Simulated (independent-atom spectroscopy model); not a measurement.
Simulated without chemical shifts from Dirac-Slater cross sections, dipole angular factors and TPP-2M paths; analyser transmission is flat. The TPP-2M gap parameter is set to 0, which shortens the paths if the solid is an insulator. Listed are full shells bound by more than 14 eV, with kinetic energy above 150 eV and area above 1 % of the strongest (a doublet is listed only if both partners pass the cuts on binding and kinetic energy, and then whole if its stronger partner passes 1 %); Auger lines and the 2s levels of N, O and F are left out, and shallow levels are bands in real solids. Conditions: photon energy 1486.7 eV, 90° between source and analyser; density 1.96 g/cm³.

Q: Which composition gives this spectrum?

```
binding energy (eV)  relative intensity
               18.0                12.4
              111.5                 6.3
              200.0                79.8
              202.0                40.8
              270.0               100.0
```

In this model the signal per atom, relative to the largest, is 1.00 for the peak at 270.0, 0.125 for the peak at 111.5.

A. Be₂Cl
B. Be₃Cl₂
C. BeCl₂
D. Be₃Cl

A: C. Assignments: 18.0 Cl 3s, 111.5 Be 1s, 200.0 Cl 2p3/2, 202.0 Cl 2p1/2, 270.0 Cl 2s. Intensity over signal per atom gives Cl 100.0/1.00 ≈ 100, Be 6.3/0.125 ≈ 50, in the ratio 2 : 1.
